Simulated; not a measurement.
## ZrS2: a vibration from a frozen displacement

Theory: DFT r2SCAN, scalar-relativistic, plane waves, PAW. Cutoff 500 eV, Γ-centred 12×12×6 k-points, Gaussian smearing of 0.05 eV. No spin polarisation. Energies are free energies at this smearing, counted from the undisturbed cell; pressure is positive in compression.

Zero of the scan (as given, not relaxed at this level; it stands at 2.7 GPa):

```yaml
crystal:
  lattice:
    - [3.63000, 0.00000, 0.00000]
    - [-1.81500, 3.14367, 0.00000]
    - [0.00000, 0.00000, 5.85000]
  atoms:
    - { symbol: Zr, position: [0.00000, 0.00000, 0.00000] }
    - { symbol: S, position: [0.33333, 0.66667, 0.24920] }
    - { symbol: S, position: [0.66667, 0.33333, 0.75080] }
```

The cell holds layers and no dispersion correction was added, so their binding is poorly described.

Every S atom is moved by x along the Cartesian unit vector (0.000, -0.821, -0.571); the cell and all other atoms stay fixed. The cell's volume is 66.76 Å³; the moved atoms weigh 64.120 u together and the others 91.224 u. Some rows repeat others by symmetry and weren't run.

```
  x (Å)  ΔE (meV/cell) total force on the moved atoms along the move (eV/Å) pressure (GPa)
-0.5000        1776.33                                               10.0526         13.5906
-0.4375        1226.71                                                7.6190         10.5808
-0.3750         814.35                                                5.6472          8.1806
-0.3125         512.71                                                4.0652          6.3104
-0.2500         299.31                                                2.8140          4.8985
-0.1250          64.59                                                1.0906          3.2008
 0.0000           0.00                                                0.0000          2.6883
 0.1250          64.59                                               -1.0906          3.2008
 0.2500         299.31                                               -2.8140          4.8985
 0.3125         512.71                                               -4.0652          6.3104
 0.3750         814.35                                               -5.6472          8.1806
 0.4375        1226.71                                               -7.6190         10.5808
 0.5000        1776.33                                              -10.0526         13.5906
```

Problem. What frequency belongs to this motion?

Solution. The force constant is k = −dF/dx = 8.725 eV/Å², from the parabola through x = -0.1250, 0 and 0.1250. In every cell the moved atoms swing against the rest, so the mass is μ = m₁m₂/(m₁ + m₂) = 37.654 u, and ν̃ = 521.5 cm⁻¹ × √(|k|/μ) = 251 cm⁻¹, at this cell's pressure of 2.7 GPa. Steps this long are already anharmonic: the energies of the same points give k = 8.267 eV/Å², so the harmonic k is uncertain by that gap or more. The pattern needn't be a normal mode: ν̃² is then a weighted mean of the squared nonzero frequencies at the zone centre of this cell, taken without macroscopic field, so it lies between the lowest and the highest of them.

Problem. How far does the harmonic law reach?

Solution. At x = -0.500 Å, kx²/2 = 1090.62 meV against the computed 1776.33 meV (+62.9 %): the well stiffens in this direction at large amplitude.

Problem. The pressure changes with x². What does that say about the frequency under compression?

Solution. With E = k(V)x²/2, k ∝ V^(−2γ) and x scaling with the cell as V^(1/3), P − P0 = −∂E/∂V = (2γ − 2/3) ΔE/V. At x = 0.1250 Å, V(P − P0) = 66.76 × 0.51252 / 160.2 eV = 213.55 meV and ΔE = 64.59 meV, so γ = 1/3 + V(P − P0)/(2ΔE) = 1.99. This is the Grüneisen parameter of the motion under uniform scaling of the cell: shrinking the cell evenly by 1 % in volume raises the frequency by about 1.99 %.

Cost: 7 of the runs behind this (r2SCAN single point; inputs of 3 atoms) took 32 s to 2.2 min of wall time each (median 97 s), on one thread of Intel Xeon at 2.5 GHz (Skylake/Cascade Lake). Launch command: `dft run input.yaml --threads 1 --pin off --max-ram 2560MiB --backend cpu --events-out ev --progress --plain --runs-dir out`. The hosts were shared, so the times are rough. The program was a development build.
